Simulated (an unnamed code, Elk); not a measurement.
# Where the states of Ru lie

```cif
data_structure
_symmetry_space_group_name_H-M 'P6_3/mmc'
_symmetry_Int_Tables_number 194
_cell_length_a 2.7058
_cell_length_b 2.7058
_cell_length_c 4.2819
_cell_angle_alpha 90.000
_cell_angle_beta 90.000
_cell_angle_gamma 120.000
_cell_volume 27.15
loop_
_atom_site_label
_atom_site_type_symbol
_atom_site_symmetry_multiplicity
_atom_site_Wyckoff_symbol
_atom_site_fract_x
_atom_site_fract_y
_atom_site_fract_z
_atom_site_occupancy
Ru1 Ru 2 c 0.33333 0.66667 0.25000 1
```

The runs use the primitive cell with vectors (2.706, 0.000, 0.000), (-1.353, 2.343, 0.000), (0.000, 0.000, 4.282) Å, to which the k mesh refers.

The cell is COD entry 9017842, as deposited and not checked against the literature; nothing was relaxed.

Theory: DFT, PBE, all-electron APW+lo, Dirac cores, scalar-relativistic bands (Elk 11.2.3 with local patches).

Settings: a Γ-centred 14×14×8 k mesh, Fermi–Dirac smearing of 0.0272 eV, R·Kmax = 8 on the mean sphere radius, lmax = 10, no spin polarisation; the unnamed code's LAPW agrees with Elk's plain run of this crystal in finding no gap (where the two part, Elk's levels and gaps are left out).

States per eV and cell, averaged over 0.4 eV, from -8.2 to 5.9 eV, with energies (bin centres) from the Fermi level; empty bins are left out. The partial columns, the largest 4 alone, are parts inside the muffin-tin spheres by angular momentum, or the part between the spheres (interstitial), summed over atoms of an element.

```csv
E (eV),total,Ru d,interstitial,Ru p,Ru s
-8.1,0.00,0.00,0.00,0.00,0.00
-7.7,0.05,0.00,0.03,0.00,0.02
-7.4,0.10,0.00,0.06,0.00,0.04
-7.0,0.15,0.00,0.08,0.01,0.06
-6.6,0.23,0.02,0.12,0.01,0.08
-6.2,0.95,0.41,0.36,0.02,0.15
-5.8,2.46,1.31,0.83,0.06,0.26
-5.4,3.20,1.86,1.01,0.08,0.25
-5.0,2.58,1.55,0.77,0.08,0.17
-4.7,2.21,1.40,0.62,0.09,0.10
-4.3,2.62,1.74,0.69,0.11,0.08
-3.9,2.76,1.88,0.69,0.12,0.05
-3.5,2.22,1.52,0.54,0.10,0.04
-3.1,2.15,1.59,0.45,0.08,0.03
-2.7,3.24,2.43,0.64,0.12,0.04
-2.3,3.18,2.42,0.59,0.11,0.04
-2.0,3.10,2.35,0.57,0.13,0.04
-1.6,3.10,2.34,0.56,0.15,0.04
-1.2,2.48,1.89,0.43,0.12,0.03
-0.8,1.84,1.43,0.29,0.08,0.02
-0.4,1.79,1.44,0.25,0.07,0.01
0.0,1.69,1.41,0.20,0.05,0.01
0.4,1.75,1.52,0.17,0.04,0.01
0.7,2.09,1.88,0.16,0.03,0.01
1.1,3.05,2.79,0.20,0.03,0.01
1.5,3.65,3.40,0.20,0.03,0.02
1.9,1.87,1.69,0.12,0.03,0.02
2.3,0.58,0.42,0.09,0.04,0.02
2.7,0.54,0.35,0.10,0.05,0.03
3.1,0.53,0.32,0.12,0.06,0.03
3.4,0.53,0.30,0.13,0.07,0.03
3.8,0.52,0.28,0.13,0.08,0.03
4.2,0.48,0.25,0.13,0.08,0.03
4.6,0.46,0.22,0.13,0.08,0.03
5.0,0.45,0.21,0.13,0.08,0.03
5.4,0.43,0.19,0.13,0.08,0.03
5.8,0.42,0.18,0.13,0.08,0.02
```

Task: Which of the resolved shells contributes most within 0.3 eV of the Fermi level?

Result: Ru d, with 84 % of all states there; Ru p follows with 3 %.

Task: Where is the centre of the filled Ru d states between -15 eV and the top of the filled states?

Result: -2.98 eV from the Fermi level.

Wall-clock with 2 atoms in the input: unnamed code, 34 s, on one thread (processor not recorded). The unnamed code was a development build.
